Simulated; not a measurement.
## Debugging a calculation of Ti2AlC

The input below was meant for crystalline Ti2AlC, with PBE, plane waves and PAW.

```yaml
crystal:
  lattice:
    - [3.0574483753, 0.0, 0.0]
    - [-1.5287241876, 2.6478279638, 0.0]
    - [0.0, 0.0, 13.68598019]
  atoms:
    - { symbol: Ti, position: [0.3333333333, 0.6666666667, 0.08401311] }
    - { symbol: Ti, position: [0.6666666667, 0.3333333333, 0.58401311] }
    - { symbol: Ti, position: [0.3333333333, 0.6666666667, 0.75] }
    - { symbol: Ti, position: [0.3333333333, 0.6666666667, 0.41598689] }
    - { symbol: Al, position: [0.6666666667, 0.3333333333, 0.91598689] }
    - { symbol: Al, position: [0.6666666667, 0.3333333333, 0.25] }
    - { symbol: C, position: [0.0, 0.0, 0.0] }
    - { symbol: C, position: [0.0, 0.0, 0.5] }
basis:
  ecutwfc: 420
kpoints:
  mp_grid: { grid: [12, 12, 4] }
hamiltonian:
  xc: pbe
scf:
  occupations: { method: gaussian, width: 0.1 }
  max_iter: 58
output:
  forces: true
  stress: true
  eigenvalues: true
```

Command:

```bash
dft run input.yaml --threads 2 --pin off --max-ram 5120MiB --backend cpu --events-out ev --progress --plain --runs-dir out
```

Output, shortened (HF is the Harris–Foulkes energy, dr2 the density residual in eV):

```text
Pseudopotential: Ti, paw, valence charge 12, recommended cutoff 420 eV (normal)
Pseudopotential: Al, paw, valence charge 3, recommended cutoff 420 eV (normal)
Pseudopotential: C, paw, valence charge 4, recommended cutoff 420 eV (normal)
Crystal: 8 atoms, lattice volume = 110.796 Å³
Basis set: ecut = 420 eV, 2157 PW (Γ), exchange–correlation on 48×48×192 points (8 copies of the dense FFT grid, shifted against one another)
Bands: 39, of which v1, the nominal top of the filled ones, is band 31 counted from 1 (30 counted from 0)
Symmetry: 6 space group operations
Space group: P3m1 (ITA 156), of the structure as read, at distance tolerance 4.8e-5 Å
k-points: 69 of 576 (time reversal used)
Initial density: superposition of atomic densities, corrected by the library's trained network
SCF iter   1: HF=-11579.098152 eV  Δρ=1.54e-2  dr2=4.62e0
SCF iter   2: HF=-11579.013693 eV  Δρ=7.73e-3  dr2=1.64e0
SCF iter   3: HF=-11578.964821 eV  Δρ=1.92e-3  dr2=3.51e-2
SCF iter   4: HF=-11578.962479 eV  Δρ=8.37e-4  dr2=2.42e-3
SCF iter   5: HF=-11578.962214 eV  Δρ=3.43e-4  dr2=2.80e-4
SCF iter   6: HF=-11578.962183 eV  Δρ=1.02e-4  dr2=2.28e-5
SCF iter   7: HF=-11578.962152 eV  Δρ=2.65e-5  dr2=1.32e-6
SCF iter   8: F=-11578.962152 eV  HF=-11578.962152 eV  Δρ=6.93e-6  dr2=8.00e-8
SCF 1 converged in 8 iterations: F = -11578.962152 eV  dr2 = 8.00e-8
SCF converged after 8 iterations
Free energy (F): -11578.962152 eV
E sigma→0 (E₀):  -11578.948990 eV
Entropy (-TS):   -0.026323 eV (-3.290 meV/atom)
Fermi energy:    11.796365 eV
--- Forces (eV/Å), atoms counted from 1 ---
  atom   1  Ti    -0.00000000     0.00000000    -0.95169801
  atom   2  Ti     0.00000000     0.00000000     0.62972552
  atom   3  Ti     0.00000000    -0.00000000     0.01673989
  atom   4  Ti    -0.00000000     0.00000000    -0.22270993
  atom   5  Al     0.00000000     0.00000000     0.88053530
  atom   6  Al     0.00000000    -0.00000000    -0.06953261
  atom   7  C     -0.00000000     0.00000000     0.42858603
  atom   8  C     -0.00000000    -0.00000000    -0.71145620
--- Stress (GPa, compression-positive) ---
        0.105996       0.000000       0.000000
       -0.000000       0.105996      -0.000000
        0.000000      -0.000000       2.976326
  P = ⅓ Tr σ = 1.0628 GPa (10.628 kbar)
```

Problem. Which fault does the input hold?
A. Two atoms' positions swapped
B. An atom listed twice
C. Spin-orbit coupling without non-collinear spin
D. A total moment locked at a wrong value
E. A relaxation cut at too few steps

Solution. A. Two unlike atoms sit on each other's sites. The cure is the atoms on their own sites.

Mended input, as a difference (which also takes the iteration limit of the reference run):

```diff
 crystal:
   atoms:
-    - { symbol: Ti, position: [0.3333333333, 0.6666666667, 0.75] }
+    - { symbol: Ti, position: [0.66666667, 0.33333333, 0.91598689] }
-    - { symbol: Al, position: [0.6666666667, 0.3333333333, 0.91598689] }
+    - { symbol: Al, position: [0.33333333, 0.66666667, 0.75] }
 scf:
-  max_iter: 58
```

The mended run converges, with a pressure of 1.09 GPa, a largest force of 0.136 eV/Å, no gap. The faulty run's energy lay 290 meV per atom higher.

The mended run took 7.8 s on 2 threads of Intel(R) Xeon(R) Processor @ 2.70GHz, on a shared host, peak memory 0.54 GiB.